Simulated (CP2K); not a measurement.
Runs of CP2K 2026.2 on HfN. It takes space group Fm-3m (No. 225, cubic). The conventional cell has a = 4.512 Å, b = 4.512 Å, c = 4.512 Å, α = 90.00°, β = 90.00°, γ = 90.00°. Hf (site symmetry m-3m) is surrounded by 6 N at 2.26 Å. Around N (site symmetry m-3m) lie 6 Hf at 2.26 Å. 

```csv
task,level,potentials or basis,U,k mesh,PLUS_U_METHOD,CUTOFF of the grids,points a segment of the path (NPOINTS),bands added on the path,gap on the mesh (eV),pressure (GPa)
single point,LDA+U,"GTH_POTENTIALS Hf GTH-PADE-q12, N GTH-PADE-q5; DZVP-MOLOPT-SR-GTH basis",Hf d U = 4.0 eV,8 × 8 × 8,MULLIKEN,450 Ry,-,-,none,-
single point,LDA+U,"GTH_POTENTIALS Hf GTH-PADE-q12, N GTH-PADE-q5; DZVP-MOLOPT-SR-GTH basis",Hf d U = 2.0 eV,8 × 8 × 8,MULLIKEN,450 Ry,-,-,none,-
band structure,PBE,"GTH_POTENTIALS Hf GTH-PBE-q12, N GTH-PBE-q5; DZVP-MOLOPT-SR-GTH basis",-,10 × 10 × 10,-,450 Ry,10,4,none,0.7
band structure,r2SCAN,"GTH_POTENTIALS Hf GTH-PBE-q12, N GTH-PBE-q5; DZVP-MOLOPT-SR-GTH basis",-,10 × 10 × 10,-,675 Ry,10,4,none,-0.6
single point,LDA,"GTH_POTENTIALS Hf GTH-PADE-q12, N GTH-PADE-q5; DZVP-MOLOPT-SR-GTH basis",-,8 × 8 × 8,-,450 Ry,-,-,none,(a)
single point,LDA+U,"GTH_POTENTIALS Hf GTH-PADE-q12, N GTH-PADE-q5; DZVP-MOLOPT-SR-GTH basis",Hf d U = 6.0 eV,8 × 8 × 8,MULLIKEN,450 Ry,-,-,none,-
```

Alike in all rows: no spin polarisation; cell as given; smearing fermi-dirac 0.05 eV.

Fill in the values left out.

(a) -17.3.

Caveats: the basis of atomic orbitals isn't converged, which shifts pressures, moduli and gaps; this program's U acts on Mulliken populations of all basis functions of the shell, so it isn't the U of plane-wave codes (some runs); energies scatter by some meV and the pressure isn't listed (some runs); the run breaks the cell's symmetry a little (some runs); U without spin polarisation on a metal has little footing (some runs); spin-orbit coupling is left out, which moves the levels of the heavy elements (some runs); the potentials were made for another functional, which shifts forces and pressure (some runs).

A k mesh can miss the band edges, and the runs leave out spin-orbit coupling on Hf.

A gap of «none» marks a metal or a gap under the smearing width.

Wall times with 2 atoms in the input: LDA single point, 67 s; LDA+U single point (3 runs), 68 to 72 s each; PBE band structure, 82 s; r2SCAN band structure, 2.9 min. They ran on one thread of Arm Neoverse V1. Launch command of the longest: `OMP_NUM_THREADS=1 cp2k.psmp -i hfn_bands.inp -o hfn_bands.out`. Each time covers all that its run computed. The hosts were shared, so the times are rough.
